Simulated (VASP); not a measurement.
# TaN (P6_3/mmc) in VASP: further runs, part 2 of 2

VASP 6.6.1. Earlier steps stand in the parts before.

## Step 3: Single point, LDA+U, collinear spin, ferromagnetic start

Contents of INCAR:

```
SYSTEM = TaN
  ALGO = Normal
  EDIFF = 1E-7
  ENCUT = 520
  ISIF = 2
  ISMEAR = 0
  ISPIN = 2
  LASPH = .TRUE.
  LCHARG = .FALSE.
  LDAU = .TRUE.
  LDAUJ = 0 0
  LDAUL = 2 -1
  LDAUPRINT = 1
  LDAUTYPE = 2
  LDAUU = 2 0
  LMAXMIX = 4
  LORBIT = 11
  LREAL = .FALSE.
  LWAVE = .FALSE.
  MAGMOM = 0.5 0.5 0 0
  NBANDS = 28
  NELM = 60
  NUPDOWN = 0
  PREC = Accurate
  SIGMA = 0.05
```

Contents of KPOINTS:

```
k-points
0
G
  7 7 4
  0 0 0
```

Contents of POSCAR:

```
TaN
1.0
    3.0480018400      0.0000000000      0.0000000000
   -1.5240009200      2.6396470300      0.0000000000
    0.0000000000      0.0000000000      4.9179997800
Ta N
2 2
Direct
    0.0000000000      0.0000000000      0.0000000000
    0.0000000000      0.0000000000      0.5000000000
    0.3333333333      0.6666666667      0.2500000000
    0.6666666667      0.3333333333      0.7500000000
```

Potentials or basis: VASP PAW LDA potentials, release 64 (Ta_pv, N).

On the command line:

```
cat potpaw_LDA.64/Ta_pv/POTCAR potpaw_LDA.64/N/POTCAR > POTCAR
mpirun -np 1 vasp_std > vasp.out
```

OUTCAR:

```text
SYSTEM = TaN
   EDIFF = 1E-7
   ENCUT = 520
   ISIF = 2
   ISMEAR = 0
   ISPIN = 2
   LASPH = .TRUE.
   LORBIT = 11
   LREAL = .FALSE.
   NELM = 60
   NUPDOWN = 0
   PREC = Accurate

 ion  position               nearest neighbor table
   1  0.000  0.000  0.000-   3 2.15   4 2.15   4 2.15   3 2.15   4 2.15   3 2.15   2 2.46   2 2.46

   2  0.000  0.000  0.500-   3 2.15   4 2.15   4 2.15   3 2.15   4 2.15   3 2.15   1 2.46   1 2.46

   3  0.333  0.667  0.250-   1 2.15   2 2.15   1 2.15   2 2.15   1 2.15   2 2.15
   4  0.667  0.333  0.750-   1 2.15   2 2.15   1 2.15   2 2.15   1 2.15   2 2.15

  LATTYP: Found a hexagonal cell.
 ALAT       =     3.0480018400
 C/A-ratio  =     1.6135160142

  Lattice vectors:

 A1 = (   3.0480018400,   0.0000000000,   0.0000000000)
 A2 = (  -1.5240009200,   2.6396470300,   0.0000000000)
 A3 = (   0.0000000000,   0.0000000000,   4.9179997800)

Analysis of symmetry for initial positions (statically):
=====================================================================
 Subroutine PRICEL returns:
 Original cell was already a primitive cell.

 Routine SETGRP: Setting up the symmetry group for a
 hexagonal supercell.

 Subroutine GETGRP returns: Found 24 space group operations
 (whereof 12 operations were pure point group operations)
 out of a pool of 24 trial point group operations.

The static configuration has the point symmetry D_3d.
 The point group associated with its full space group is D_6h.

Analysis of symmetry for dynamics (positions and initial velocities):
=====================================================================
 Subroutine PRICEL returns:
 Original cell was already a primitive cell.

 Routine SETGRP: Setting up the symmetry group for a
 hexagonal supercell.

 Subroutine GETGRP returns: Found 24 space group operations
 (whereof 12 operations were pure point group operations)
 out of a pool of 24 trial point group operations.

The dynamic configuration has the point symmetry D_3d.
 The point group associated with its full space group is D_6h.

Analysis of structural, dynamic, and magnetic symmetry:
=====================================================================
 Subroutine PRICEL returns:
 Original cell was already a primitive cell.

 Routine SETGRP: Setting up the symmetry group for a
 hexagonal supercell.

 Subroutine GETGRP returns: Found 24 space group operations
 (whereof 12 operations were pure point group operations)
 out of a pool of 24 trial point group operations.

The overall configuration has the point symmetry D_3d.
 The point group associated with its full space group is D_6h.

 Subroutine INISYM returns: Found 24 space group operations
 (whereof 12 operations are pure point group operations),
 and found     1 'primitive' translations

[... 181 lines left out ...]
  0.2304  0.0000 -0.0000 -0.0106  0.0000
  0.0000  0.2650 -0.0000  0.0000 -0.0106
 -0.0000 -0.0000  0.3802  0.0000  0.0000
 -0.0106  0.0000  0.0000  0.2650 -0.0000
  0.0000 -0.0106  0.0000 -0.0000  0.2304

spin component  2

  0.2304  0.0000 -0.0000 -0.0106  0.0000
  0.0000  0.2650 -0.0000  0.0000 -0.0106
 -0.0000 -0.0000  0.3802  0.0000  0.0000
 -0.0106  0.0000  0.0000  0.2650 -0.0000
  0.0000 -0.0106  0.0000 -0.0000  0.2304

 occupancies and eigenvectors

  o =  0.2274  v =  0.9623 -0.0000  0.0000  0.2721 -0.0000  0.0000  0.0000  0.0000  0.0000  0.0000      0.0000  0.0000  0.0000  0.0000  0.0000  0.0000  0.0000  0.0000  0.0000  0.0000
  o =  0.2274  v =  0.0000  0.2721 -0.0000  0.0000  0.9623  0.0000  0.0000  0.0000  0.0000  0.0000      0.0000  0.0000  0.0000  0.0000  0.0000  0.0000  0.0000  0.0000  0.0000  0.0000
  o =  0.2274  v =  0.0000  0.0000  0.0000  0.0000  0.0000  0.9623 -0.0000  0.0000  0.2721 -0.0000      0.0000  0.0000  0.0000  0.0000  0.0000  0.0000  0.0000  0.0000  0.0000  0.0000
  o =  0.2274  v =  0.0000  0.0000  0.0000  0.0000  0.0000  0.0000  0.2721 -0.0000  0.0000  0.9623      0.0000  0.0000  0.0000  0.0000  0.0000  0.0000  0.0000  0.0000  0.0000  0.0000
  o =  0.2680  v = -0.2721  0.0000  0.0000  0.9623 -0.0000  0.0000  0.0000  0.0000  0.0000  0.0000      0.0000  0.0000  0.0000  0.0000  0.0000  0.0000  0.0000  0.0000  0.0000  0.0000
  o =  0.2680  v =  0.0000  0.9623  0.0000 -0.0000 -0.2721  0.0000  0.0000  0.0000  0.0000  0.0000      0.0000  0.0000  0.0000  0.0000  0.0000  0.0000  0.0000  0.0000  0.0000  0.0000
  o =  0.2680  v =  0.0000  0.0000  0.0000  0.0000  0.0000 -0.2721  0.0000  0.0000  0.9623 -0.0000      0.0000  0.0000  0.0000  0.0000  0.0000  0.0000  0.0000  0.0000  0.0000  0.0000
  o =  0.2680  v =  0.0000  0.0000  0.0000  0.0000  0.0000  0.0000  0.9623  0.0000 -0.0000 -0.2721      0.0000  0.0000  0.0000  0.0000  0.0000  0.0000  0.0000  0.0000  0.0000  0.0000
  o =  0.3802  v = -0.0000 -0.0000  1.0000  0.0000  0.0000  0.0000  0.0000  0.0000  0.0000  0.0000      0.0000  0.0000  0.0000  0.0000  0.0000  0.0000  0.0000  0.0000  0.0000  0.0000
  o =  0.3802  v =  0.0000  0.0000  0.0000  0.0000  0.0000 -0.0000 -0.0000  1.0000  0.0000  0.0000      0.0000  0.0000  0.0000  0.0000  0.0000  0.0000  0.0000  0.0000  0.0000  0.0000

 number of electron      32.0000002 magnetization      -0.0000003

 Free energy of the ion-electron system (eV)
  ---------------------------------------------------
  ext. energy  EPLUGINS =         0.00000000
  ---------------------------------------------------
  free energy    TOTEN  =       -42.38801507 eV

  energy without entropy =      -42.38570109  energy(sigma->0) =      -42.38685808

 E-fermi :  10.0288     XC(G=0): -13.9784

 val. band max:       10.0283509956   @ k =   0.4286   0.1429   0.2500
 cond. band min:      10.0634214260   @ k =   0.0000   0.0000   0.5000
 fundamental gap:      0.0350704304
 Fermi energy:        10.0288433034

 spin component 1

 k-point     1 :       0.0000    0.0000    0.0000
  band No.  band energies     occupation
      1     -27.3589      1.00000
      2     -25.5139      1.00000
      3     -25.5139      1.00000
      4     -25.1338      1.00000
      5     -25.1338      1.00000
      6     -24.2956      1.00000
[... 733 lines left out ...]
     27      20.8376      0.00000
     28      20.8376      0.00000
 Fermi energy:        10.0288337500

 spin component 2

 k-point     1 :       0.0000    0.0000    0.0000
  band No.  band energies     occupation
      1     -27.3589      1.00000
      2     -25.5140      1.00000
      3     -25.5140      1.00000
      4     -25.1338      1.00000
      5     -25.1338      1.00000
      6     -24.2957      1.00000
[... 733 lines left out ...]
     27      20.8376      0.00000
     28      20.8376      0.00000

------------------------ aborting loop because EDIFF is reached ----------------------------------------

  FORCE on cell =-STRESS in cart. coord.  units (eV):
  Direction    XX          YY          ZZ          XY          YZ          ZX
  --------------------------------------------------------------------------------------
  -------------------------------------------------------------------------------------
  Total        5.2954058      5.2954058     26.8938641     -0.0000000     -0.0000000      0.0000000
  in kB      214.4175069    214.4175078   1088.9657015     -0.0000000     -0.0000000      0.0000000
  external PRESSURE =     505.9335721 kB  Pullay stress =       0.0000000 kB

 VOLUME and BASIS-vectors are now :
 -----------------------------------------------------------------------------
  energy-cutoff  :      520.00
  volume of cell :       39.57
      direct lattice vectors                 reciprocal lattice vectors
     3.048001840  0.000000000  0.000000000     0.328083791  0.189419265  0.000000000
    -1.524000920  2.639647030  0.000000000     0.000000000  0.378838530  0.000000000
     0.000000000  0.000000000  4.917999780     0.000000000  0.000000000  0.203334698

 POSITION                                       TOTAL-FORCE (eV/Angst)
 -----------------------------------------------------------------------------------
      0.00000      0.00000      0.00000         0.000000      0.000000      0.000000
      0.00000      0.00000      2.45900         0.000000      0.000000      0.000000
     -0.00000      1.75976      1.22950        -0.000000      0.000000     -0.000000
      1.52400      0.87988      3.68850        -0.000000     -0.000000      0.000000
 -----------------------------------------------------------------------------------
    total drift:                               -0.000000      0.000000      0.000000

  FREE ENERGIE OF THE ION-ELECTRON SYSTEM (eV)
  ---------------------------------------------------
  free  energy   TOTEN  =       -42.3880150736 eV

  energy  without entropy=      -42.3857010877  energy(sigma->0) =      -42.38685808

 total charge

# of ion       s       p       d       tot
------------------------------------------
    1        0.336   6.304   2.683   9.323
    2        0.336   6.304   2.683   9.323
    3        1.226   2.571   0.000   3.797
    4        1.226   2.571   0.000   3.797
--------------------------------------------------
tot          3.122  17.751   5.366  26.239

 magnetization (x)

# of ion       s       p       d       tot
------------------------------------------
    1       -0.000   0.000  -0.000  -0.000
    2       -0.000   0.000  -0.000  -0.000
    3        0.000   0.000   0.000   0.000
    4        0.000   0.000   0.000   0.000
--------------------------------------------------
tot         -0.000   0.000  -0.000  -0.000
```

It took 25 s on 1 thread of Intel Xeon Platinum 8488C (Sapphire Rapids), shared host; peak memory 0.17 GiB.

What came out:

```
Free energy                                           : -42.3880 eV
Pressure                                              : 50.6 GPa
Net moment                                            : 0.00 μB per cell
Valence electrons inside the program's atomic spheres : Ta 9.32; N 3.80
```

Eigenvalues of the final occupation matrices:
| site | spin | trace | eigenvalues |
| --- | --- | --- | --- |
| site 1 d | 1 | 1.37 | 0.23 0.23 0.27 0.27 0.38 |
| site 1 d | 2 | 1.37 | 0.23 0.23 0.27 0.27 0.38 |
| site 2 d | 1 | 1.37 | 0.23 0.23 0.27 0.27 0.38 |
| site 2 d | 2 | 1.37 | 0.23 0.23 0.27 0.27 0.38 |

Caveat: the pressure on the cell as given is tens of GPa; the total moment is fixed, so each spin has its own Fermi level. Spin-orbit coupling is left out, which matters for the levels of Ta.

## Step 4: Single point, LDA+U, non-collinear spin, random start

Contents of INCAR:

```
ALGO     = Normal         # electronic algorithm
EDIFF    = 1E-6           # SCF threshold, eV
ENCUT    = 520            # plane-wave cutoff, eV
GGA      = CA             # functional
ISIF     = 2              # what is computed and relaxed
ISMEAR   = 0              # smearing method
LASPH    = T              # aspherical terms in the spheres
LCHARG   = F              # write CHGCAR
LDAU     = T              # DFT+U
LDAUJ    = 0 0          
LDAUL    = 2 -1           # shell
LDAUPRINT= 1            
LDAUTYPE = 2            
LDAUU    = 2 0            # U, eV
LMAXMIX  = 4              # l up to which the mixer works
LNONCOLLINEAR= T              # non-collinear magnetism
LORBIT   = 11             # projections on sites
LREAL    = F              # projectors in reciprocal space
LWAVE    = F              # write WAVECAR
MAGMOM   = 0.229 0.224 0.001 -0.091 0.511 0.028 0 0 0 0 0 0 # initial moments
NBANDS   = 46             # bands
NELM     = 60             # most SCF steps
PREC     = Accurate       # precision mode
SIGMA    = 0.05           # smearing width, eV
```

Contents of KPOINTS:

```
k-points
0
Gamma
  7 7 4
```

POSCAR is that of step 3.

On the command line:

```
cat potpaw_LDA.64/Ta_pv/POTCAR potpaw_LDA.64/N/POTCAR > POTCAR
mpirun -np 1 vasp_ncl > vasp.out
```

It took 3.4 min on 1 thread of Intel Xeon Platinum 8488C (Sapphire Rapids), shared host; peak memory 0.38 GiB.

Results (log left out):

```yaml
Free_energy: -42.3880 eV
Pressure: 50.6 GPa
Band_gap_on_the_k_mesh: none (metal or under the smearing width)
Net_moment: 0.00 μB per cell
Valence_electrons_inside_the_program's_atomic_spheres: Ta 9.32; N 3.80
```

Stress tensor (GPa, compression positive):
```
 21.45   0.00   0.00
  0.00  21.45   0.00
  0.00   0.00 108.89
```

Levels at points of the mesh, in eV from the Fermi level:
| k point | band 28 | band 29 | band 30 | band 31 | band 32 | band 33 | band 34 | band 35 | band 36 | band 37 |
| --- | --- | --- | --- | --- | --- | --- | --- | --- | --- | --- |
| (0.00, 0.00, 0.00) | -3.73 | -3.72 | -3.72 | -1.83 | -1.83 | -1.83 | -1.83 | -0.57 | -0.57 | -0.57 |
| (0.00, 0.00, 0.50) | -6.40 | -0.09 | -0.09 | -0.09 | -0.09 | 0.03 | 0.03 | 0.03 | 0.03 | 0.03 |

Moments on the atoms (μB; x, y, z):
```
Ta  0.00 0.00 0.00
Ta  0.00 0.00 0.00
N   0.00 0.00 0.00
N   0.00 0.00 0.00
```

Caveat: the pressure on the cell as given is tens of GPa. The state reached can hang on the start; a lower one may exist.

## Step 5: Summary

| spin | fixed moment (μB) | gap on the mesh (eV) | pressure (GPa) | moment (μB) |
| --- | --- | --- | --- | --- |
| collinear, random start | - | none | 50.6 | 0.00 |
| collinear, ferromagnetic start | 0 | - | 50.6 | 0.00 |
| non-collinear, random start | - | none | 50.6 | 0.00 |

Alike in all rows: task single point; level LDA+U; potentials or basis VASP PAW LDA potentials, release 64 (Ta_pv, N); Ta d U = 2 eV; cell as given; k mesh 7 × 7 × 4; cutoff (eV) 520; smearing gaussian 0.05 eV.

Caveats: the pressure on the cell as given is tens of GPa; the total moment is fixed, so each spin has its own Fermi level (some runs).

Total energies depend on the potentials used, so only differences within one code and one set of settings carry meaning.
